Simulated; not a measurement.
# LiHg (P4/mmm): a series of runs

Runs on LiHg. Level: PBE. Tasks: relaxation of the atoms.

Program: an electronic-structure code. These are calculated values, not measurements. Logs are shortened: lines on timing, memory, paths and dates and some standing lists are left out, and cuts for length are marked.

### 1 The cell of the first run

The structure is tetragonal, space group P4/mmm (No. 123). Conventional cell: a = 3.287 Å, b = 3.287 Å, c = 3.156 Å, α = 90.00°, β = 90.00°, γ = 90.00°. Hg (site symmetry 4/mmm) is surrounded by 8 Li at 2.81 Å and 2 Hg at 3.16 Å. Li (site symmetry 4/mmm) is surrounded by 8 Hg at 2.81 Å and 2 Li at 3.16 Å.

### 2 Relaxation of the atoms, PBE (strained by -4 %)

Contents of input.yaml:

```yaml
crystal:
  lattice:
    - [3.287, 0.0, 0.0]
    - [0.0, 3.287, 0.0]
    - [0.0, 0.0, 3.15552]
  atoms:
    - { symbol: Hg, position: [0.5, 0.5, 0.5] }
    - { symbol: Li, position: [0.0, 0.0, 0.0] }
hamiltonian:
  xc: pbe
  pseudopotentials: { kind: paw }
kpoints:
  mp_grid: { grid: [8, 8, 8] }
scf:
  occupations: { method: fermi_dirac, width: 0.05 }
output:
  forces: true
  stress: true
  eigenvalues: true
  write_density: true
  write_potential: true
  elf: true
  volumetric_format: npy
relax:
  f_tol: 0.01
  max_steps: 40
```

Potentials or basis: built-in PAW.

On the command line:

```
$ dft run input.yaml --threads 2 --pin off --max-ram 5632MiB --backend cpu --events-out ev --progress --plain --runs-dir out
```

The program printed:

```text
Warning: output.stress: scf.convergence.dr2_threshold = 1e-7 eV (the SCF's general default) is looser than the 2e-10 eV advised for a printed stress (1e-10 eV for each atom of the cell: 2). What an SCF threshold leaves in a stress goes as its square root, and in the free energy as the threshold itself, and one threshold admits the most on a small cell: of the crystals measured, under no hybrid functional and no lock of the moments, on runs that ended without the residual-converged pass, on stresses that held no estimate of that error, the worst erred by over 100 MPa in a component at 1e-7 eV an atom and by under 5 at 1e-10. Every solve of this run answers to scf.convergence.dr2_threshold, and the tensor of one is reported: a single SCF on the reported geometry and on this run's grids (its basis.xc_grid and basis.ecutrho_ratio typed), with scf.convergence.dr2_threshold at 2e-10 eV or tighter, prints it and tightens no other solve. Else set scf.convergence.dr2_threshold to 2e-10 eV or tighter. The threshold is an SCF's pass mark: one that does not reach it within its budget of iterations ends unconverged, or closes short of it on a stop that the run arms, and scf.convergence.dr2_threshold's page says what that costs each kind of run
Warning: RAYON_NUM_THREADS=2 ignored (pool sized by the plan → 2); use --threads N
Engine: dft, aarch64-unknown-linux-gnu
Pseudopotentials: kind: paw
Pseudopotential: Hg, paw, valence charge 20, recommended cutoff 420 eV (normal), Hg.paw
Pseudopotential: Li, paw, valence charge 3, recommended cutoff 420 eV (normal), Li.paw
Functional definition: PBE
  parameter kappa = 0.804
  parameter beta = 0.06672455060314922
  exchange = pbe_x(kappa = kappa, mu = beta*pi^2/3)
  correlation = pbe_c(beta = beta)
Crystal: 2 atoms, lattice volume = 34.093 Å³
Basis set: ecut = 420 eV, 683 PW (Γ), exchange–correlation on 48×48×48 points (8 copies of the dense FFT grid, shifted against one another)
Bands: 16, of which v1, the nominal top of the filled ones, is band 12 counted from 1 (11 counted from 0)
Symmetry: 16 space group operations
Space group: P4/mmm (ITA 123), of the structure as read, at distance tolerance 3.2e-5 Å
k-points: 75 of 512
Non-local potential: Hg, projectors of the file, l = 0: 3, l = 1: 2, l = 2: 2, l = 3: 1
Non-local potential: Li, projectors of the file, l = 0: 3, l = 1: 2, l = 2: 1
PAW form: soft (Blöchl's): semilocal exchange-correlation on the pseudo side does not see the compensation charge
PAW one-centre angular grid: Hg, 590 points (default); XC on 64 Gauss nodes
PAW one-centre angular grid: Li, 110 points (default); XC on 64 Gauss nodes
Initial density: superposition of atomic densities (neutral atoms: chi_scale 0, normalization atom), corrected by the library's trained network
Initial wavefunctions: pseudopotential atomic-orbital guess
Functional: x = pbe(κ = 0.804, μ = 0.2195149727645171), c = pbe(β = 0.06672455060314922)
SCF iter   1: F=—  HF=-14018.860277 eV  |F-HF|=—  |Δ(HF+E_count)|=         —  Δρ=7.54e-4  dr2=2.06e-4  ethr=1.77e-3  ⟨swp⟩=5.8  Hψ=5623  notcnv=0
preconditioner: auto → none  [metal: Δε(μ)=0.034 eV  Ē_g=13.189 eV  σ=0.050 eV  W_gap=0.17  n_scr=6 (ndim 8)  ℏωp=22.9 eV  f_vac=0.000  D(μ)=1.02/eV (n_scr^D=6)  sad-step TF]
SCF iter   2: F=—  HF=-14018.860755 eV  |F-HF|=—  |Δ(HF+E_count)|=   4.78e-4  Δρ=4.74e-4  dr2=9.02e-5  ethr=8.98e-7  ⟨swp⟩=2.8  Hψ=2762  notcnv=0
SCF iter   3: F=—  HF=-14018.860763 eV  |F-HF|=—  |Δ(HF+E_count)|=   7.43e-6  Δρ=1.40e-4  dr2=8.61e-6  ethr=3.92e-7  ⟨swp⟩=2.4  Hψ=1773  notcnv=0
SCF iter   4: F=—  HF=-14018.860760 eV  |F-HF|=—  |Δ(HF+E_count)|=   2.89e-6  Δρ=5.21e-5  dr2=5.71e-7  ethr=3.74e-8  ⟨swp⟩=2.0  Hψ=1752  notcnv=0
SCF iter   5: F=—  HF=-14018.860760 eV  |F-HF|=—  |Δ(HF+E_count)|=   1.22e-7  Δρ=2.05e-5  dr2=1.56e-7  ethr=2.48e-9  ⟨swp⟩=2.0  Hψ=1916  notcnv=0
SCF iter   6: F=-14018.860760 eV  HF=-14018.860760 eV  |F-HF|=3.25e-9  |Δ(HF+E_count)|=   3.45e-8  Δρ=3.84e-6  dr2=5.00e-9  ethr=4.35e-10  ⟨swp⟩=7.6  Hψ=5926  notcnv=0
SCF 1 converged in 6 iterations: F = -14018.860760 eV  dr2 = 5.00e-9
relax step   1: F+E_penalty+E_count = -14018.86075993 eV  Δ(F+E_penalty+E_count) = +0.000e0 eV  max|allowed force component| = 1.142e-28 eV/Å  Δτ_max = 0.0000 Å  (6 SCF iters, accepted)
SCF converged after 6 iterations
Free energy (F): -14018.860760 eV
Harris-Foulkes:  -14018.860760 eV  (|F-HF|=3.25e-9)
Internal energy: -14018.852708 eV  (E = F + TS)
E sigma→0 (E₀):  -14018.856734 eV
Entropy (-TS):   -0.008052 eV (-4.026 meV/atom)
Fermi energy:    11.740109 eV
--- Per-component energies (eV) ---
  E_band       = -517.385245
  E_kinetic    = 627.318648
  E_local      = -2943.224127  (includes V_loc(G=0)·N_el)
  E_nonlocal   = 37.363993
  E_hartree    = 1246.345778
  E_xc         = -232.695866
  E_vxc        = -278.215163  (∫ρ·V_xc dr)
  E_paw        = -9964.671893  (= ΣΔE_a)
  E_vpaw       = -453.316291  (= ΣTr[D̂ρ^β])
  E_aug_tail   = 0.000865  (compensation charges beyond the density's cutoff)
  E_ewald      = -2789.290106
  E_smearing   = -0.008052  (= −TS)
  E_closure    = 0.000000  (closes the sum)
  Σ components = -14018.860760   (vs F -14018.860760, Δ=0.00e0)
--- Forces (eV/Å), atoms counted from 1 ---
  atom   1  Hg     0.00000000     0.00000000     0.00000000
  atom   2  Li    -0.00000000    -0.00000000     0.00000000
  max |Σ_I F_I| component: 2.26e-28 eV/Å
--- Stress (GPa, compression-positive) ---
        3.745811       0.000000       0.000000
        0.000000       3.745811       0.000000
        0.000000       0.000000       3.828715
  P = ⅓ Tr σ = 3.7734 GPa (37.734 kbar)
--- Band table (eV; the first three rows and the last of 75) ---
  k-point 0: bands = ["-103.5374", "-51.9551", "-51.9522", "-51.9522", "-34.4171", "3.3797", "3.7352", "3.8281", "5.0239", "5.1017", "5.1017", "16.7562", "16.7562", "17.8823", "22.0998", "22.4603"]
  k-point 1: bands = ["-103.5373", "-51.9588", "-51.9519", "-51.9519", "-34.4164", "3.6298", "3.8516", "3.8519", "5.0096", "5.0096", "5.0325", "16.3312", "17.1216", "17.1216", "22.0605", "22.7469"]
  k-point 2: bands = ["-103.5371", "-51.9675", "-51.9513", "-51.9513", "-34.4145", "3.7983", "3.9099", "4.7374", "4.7979", "4.7979", "5.0534", "13.6923", "18.1506", "18.1506", "21.9531", "22.6769"]
  k-point 74: bands = ["-103.5363", "-51.9776", "-51.9632", "-51.9632", "-34.4063", "3.8556", "3.8556", "3.9594", "5.5206", "5.6414", "13.2765", "14.1878", "14.4173", "14.4173", "17.0228", "17.2934"]
--- Relaxed structure (1 steps of the walk, 1 accepted, 0 SCFs on fresh bases) ---
  F+E_penalty+E_count = -14018.86075993 eV   max|allowed force component| = 1.142e-28 eV/Å
  atoms:
    - { symbol: Hg, position: [0.49999999999999994, 0.49999999999999994, 0.49999999999999994] }
    - { symbol: Li, position: [0.0, 0.0, 0.0] }
```

Wall time 1.4 s (2 threads of Arm Neoverse V2, shared host); peak memory 0.32 GiB.

Results:

```
Free energy             : -14018.8608 eV
Pressure after relaxing : 3.8 GPa
Band gap on the k mesh  : none (metal or under the smearing width)
```

Final structure:
```xyz
2
Lattice="3.2870 0.0000 0.0000 0.0000 3.2870 0.0000 0.0000 0.0000 3.1555" Properties=species:S:1:pos:R:3 pbc="T T T"
Hg    1.6435    1.6435    1.5778
Li    0.0000    0.0000    0.0000
```

Caveat: the relaxation stopped at its first step, so nothing moved; the thresholds are loose for stress. Spin-orbit coupling is left out, which matters for the levels of Hg.

### 3 Relaxation of the atoms, PBE (strained by -2 %)

input.yaml, as its differences from that of step 2:

```diff
@@ -4,3 +4,3 @@
     - [0.0, 3.287, 0.0]
-    - [0.0, 0.0, 3.15552]
+    - [0.0, 0.0, 3.22126]
   atoms:
```

Potentials or basis: built-in PAW.

On the command line:

```
$ dft run input.yaml --threads 2 --pin off --max-ram 5632MiB --backend cpu --events-out ev --progress --plain --runs-dir out
```

Wall time 1.4 s (2 threads of Arm Neoverse V2, shared host); peak memory 0.32 GiB.

The run converged. Its results:

* Free energy: -14018.8746 eV
* Pressure after relaxing: 2.8 GPa
* Band gap on the k mesh: none (metal or under the smearing width)

Stress tensor (GPa, compression positive):
```
2.92 0.00 0.00
0.00 2.92 0.00
0.00 0.00 2.50
```

Final structure:
```
CELL_PARAMETERS angstrom
3.28700 0.00000 0.00000
0.00000 3.28700 0.00000
0.00000 0.00000 3.22126
ATOMIC_POSITIONS crystal
Hg 0.50000 0.50000 0.50000
Li 0.00000 0.00000 0.00000
```

Levels at points of the mesh, in eV from the Fermi level:
```tsv
k point	band 10	band 11	band 12	band 13	band 14	band 15
(0.00, 0.00, 0.00)	-6.65	-6.65	5.14	5.14	5.68	10.36
(0.00, 0.00, -0.50)	-6.63	-4.34	-2.38	9.50	9.50	10.03
(0.00, -0.50, 0.00)	-6.61	-4.57	-2.45	9.32	9.92	10.13
(0.00, -0.50, -0.50)	-6.18	-1.55	-0.98	-0.93	5.65	10.27
(-0.50, -0.50, 0.00)	-6.23	-1.78	-1.06	-1.06	5.49	10.62
(-0.50, -0.50, -0.50)	-6.14	1.36	2.48	2.60	2.60	5.28
```

Caveat: the relaxation stopped at its first step, so nothing moved; the thresholds are loose for stress. The run has no spin-orbit coupling, so splittings on Hg are missing.

### 4 Relaxation of the atoms, PBE (strained by -1 %)

input.yaml, as its differences from that of step 3:

```diff
@@ -4,3 +4,3 @@
     - [0.0, 3.287, 0.0]
-    - [0.0, 0.0, 3.22126]
+    - [0.0, 0.0, 3.25413]
   atoms:
```

Potentials or basis: built-in PAW.

On the command line:

```
$ dft run input.yaml --threads 2 --pin off --max-ram 5632MiB --backend cpu --events-out ev --progress --plain --runs-dir out
```

The program printed:

```text
Warning: output.stress: scf.convergence.dr2_threshold = 1e-7 eV (the SCF's general default) is looser than the 2e-10 eV advised for a printed stress (1e-10 eV for each atom of the cell: 2). What an SCF threshold leaves in a stress goes as its square root, and in the free energy as the threshold itself, and one threshold admits the most on a small cell: of the crystals measured, under no hybrid functional and no lock of the moments, on runs that ended without the residual-converged pass, on stresses that held no estimate of that error, the worst erred by over 100 MPa in a component at 1e-7 eV an atom and by under 5 at 1e-10. Every solve of this run answers to scf.convergence.dr2_threshold, and the tensor of one is reported: a single SCF on the reported geometry and on this run's grids (its basis.xc_grid and basis.ecutrho_ratio typed), with scf.convergence.dr2_threshold at 2e-10 eV or tighter, prints it and tightens no other solve. Else set scf.convergence.dr2_threshold to 2e-10 eV or tighter. The threshold is an SCF's pass mark: one that does not reach it within its budget of iterations ends unconverged, or closes short of it on a stop that the run arms, and scf.convergence.dr2_threshold's page says what that costs each kind of run
Warning: RAYON_NUM_THREADS=2 ignored (pool sized by the plan → 2); use --threads N
Engine: dft, aarch64-unknown-linux-gnu
Pseudopotentials: kind: paw
Pseudopotential: Hg, paw, valence charge 20, recommended cutoff 420 eV (normal), Hg.paw
Pseudopotential: Li, paw, valence charge 3, recommended cutoff 420 eV (normal), Li.paw
Functional definition: PBE
  parameter kappa = 0.804
  parameter beta = 0.06672455060314922
  exchange = pbe_x(kappa = kappa, mu = beta*pi^2/3)
  correlation = pbe_c(beta = beta)
Crystal: 2 atoms, lattice volume = 35.159 Å³
Basis set: ecut = 420 eV, 723 PW (Γ), exchange–correlation on 48×48×48 points (8 copies of the dense FFT grid, shifted against one another)
Bands: 16, of which v1, the nominal top of the filled ones, is band 12 counted from 1 (11 counted from 0)
Symmetry: 16 space group operations
Space group: P4/mmm (ITA 123), of the structure as read, at distance tolerance 3.3e-5 Å
k-points: 75 of 512
[... 33 lines left out ...]
  E_paw        = -9964.750621  (= ΣΔE_a)
  E_vpaw       = -453.484065  (= ΣTr[D̂ρ^β])
  E_aug_tail   = 0.000886  (compensation charges beyond the density's cutoff)
  E_ewald      = -2761.812426
  E_smearing   = -0.011035  (= −TS)
  E_closure    = 0.000000  (closes the sum)
  Σ components = -14018.879741   (vs F -14018.879741, Δ=0.00e0)
--- Forces (eV/Å), atoms counted from 1 ---
  atom   1  Hg    -0.00000000    -0.00000000     0.00000000
  atom   2  Li     0.00000000     0.00000000     0.00000000
  max |Σ_I F_I| component: 5.05e-29 eV/Å
--- Stress (GPa, compression-positive) ---
        2.484124       0.000000       0.000000
        0.000000       2.484124       0.000000
        0.000000       0.000000       2.188393
  P = ⅓ Tr σ = 2.3855 GPa (23.855 kbar)
--- Band table (eV; the first three rows and the last of 75) ---
  k-point 0: bands = ["-103.9384", "-52.3571", "-52.3546", "-52.3546", "-34.9233", "3.1180", "3.4167", "3.4438", "4.6345", "4.6502", "4.6502", "16.4961", "16.4961", "16.7649", "21.6663", "21.7974"]
  k-point 1: bands = ["-103.9383", "-52.3595", "-52.3545", "-52.3545", "-34.9227", "3.2886", "3.4630", "3.5733", "4.5772", "4.5772", "4.6410", "15.3194", "16.8326", "16.8326", "21.6259", "22.2681"]
  k-point 2: bands = ["-103.9382", "-52.3652", "-52.3541", "-52.3541", "-34.9214", "3.4143", "3.5098", "4.3895", "4.4078", "4.4078", "4.6568", "12.8334", "17.7880", "17.7880", "21.5172", "22.1963"]
  k-point 74: bands = ["-103.9376", "-52.3711", "-52.3663", "-52.3663", "-34.9140", "3.5344", "3.5344", "3.5594", "5.1101", "5.1364", "12.5813", "13.8071", "13.8662", "13.8662", "16.5777", "16.6403"]
--- Relaxed structure (1 steps of the walk, 1 accepted, 0 SCFs on fresh bases) ---
  F+E_penalty+E_count = -14018.87974126 eV   max|allowed force component| = 2.682e-29 eV/Å
  atoms:
    - { symbol: Hg, position: [0.5000000000000001, 0.5000000000000001, 0.5] }
    - { symbol: Li, position: [0.0, 0.0, 0.0] }
```

Wall time 1.4 s (2 threads of Arm Neoverse V2, shared host); peak memory 0.33 GiB.

What came out:

| Property | Result |
| --- | --- |
| Free energy | -14018.8797 eV |
| Pressure after relaxing | 2.4 GPa |
| Band gap on the k mesh | none (metal or under the smearing width) |

Final structure:
```
Hg Li
1.0
     3.28700    0.00000    0.00000
     0.00000    3.28700    0.00000
     0.00000    0.00000    3.25413
Hg Li
1 1
Cartesian
  1.6435 1.6435 1.6271
  0.0000 0.0000 0.0000
```

Caveat: the relaxation stopped at its first step, so nothing moved; the thresholds are loose for stress.

### 5 Overview

```csv
cell,gap on the mesh (eV),pressure (GPa)
atoms relaxed from: strained by -4 %,none,3.8
atoms relaxed from: strained by -2 %,none,2.8
atoms relaxed from: strained by -1 %,none,2.4
```

Alike in all rows: task relaxation of the atoms; level PBE; potentials or basis built-in PAW; no spin polarisation; k mesh 8 × 8 × 8; cutoff (eV) 420; smearing fermi-dirac 0.05 eV.

Caveats: the relaxation stopped at its first step, so nothing moved; the thresholds are loose for stress.

Total energies depend on the potentials used, so only differences within one code and one set of settings carry meaning.
